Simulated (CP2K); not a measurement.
# CuF2 under changes of volume

One of the cells (27.714 Å³/atom); the others are scaled copies at fixed shape and fractional positions:

```
Cu F
1.0
     6.52466    0.00000    0.00000
     4.38910    4.82773    0.00000
    -5.45688   -2.41386    2.63949
Cu F
1 2
Direct
  0.00000 0.00000 0.00000
  0.00000 0.50000 0.50000
  0.50000 0.00000 0.50000
```

The cell comes from a database or a generator and needn't be the stable form of this composition.

| Quantity | Value |
| --- | --- |
| Program | CP2K 2026.2 |
| Functional | PBEsol |
| Potentials or basis | POTENTIAL_UZH Cu GTH-PBE-q11, F GTH-PBE-q7; TZVP-MOLOPT-PBE-GTH basis |
| Density cutoff | 10204 eV |
| k mesh | 10 × 10 × 10 |
| Occupations | fermi-dirac, width 0.05 eV |
| Spin | no spin polarisation |

```tsv
volume (Å³/atom)	energy over the lowest point (meV/atom)	pressure (GPa)
26.051	13.87	3.1
26.605	?	?
27.160	0.96	0.8
27.714	0.00	-0.2
28.268	2.66	-1.0
28.823	7.65	-1.8
29.377	15.15	-2.5
```

**Question.** What does the run at 26.605 Å³/atom give?

**Answer.** Energy over the lowest point 5.45 meV/atom; pressure 1.9 GPa.

Worked out: A Birch-Murnaghan fit of order 3 (a polynomial in V^(-2/3)) to the other rows has its minimum at 27.56 Å³/atom with B0 = V·E''(V) = 47 GPa and B' = 6.2 at fixed shape and positions, which overstates the stiffness. It gives 5.29 meV/atom at 26.605 Å³/atom, against the run's 5.45, and -dE/dV = 1.8 GPa, against 1.9.

Energies are extrapolated to zero smearing.

Caveats: the potentials were made for another functional, which shifts forces and pressure; the basis of atomic orbitals isn't converged, which shifts pressures, moduli and gaps; an odd number of electrons without spin polarisation forces a metal; a magnetic or distorted state may lie lower; the run has no spin polarisation.

Run times: 7 timed runs behind this (PBEsol single point; inputs of 3 atoms) took 71 s to 1.8 min of wall time each (median 77 s), on one thread of Arm Neoverse V2. Launch command: `OMP_NUM_THREADS=1 cp2k.psmp -i cuf2_eos.inp -o cuf2_eos.out`. The hosts were shared with other jobs, which can slow a run.
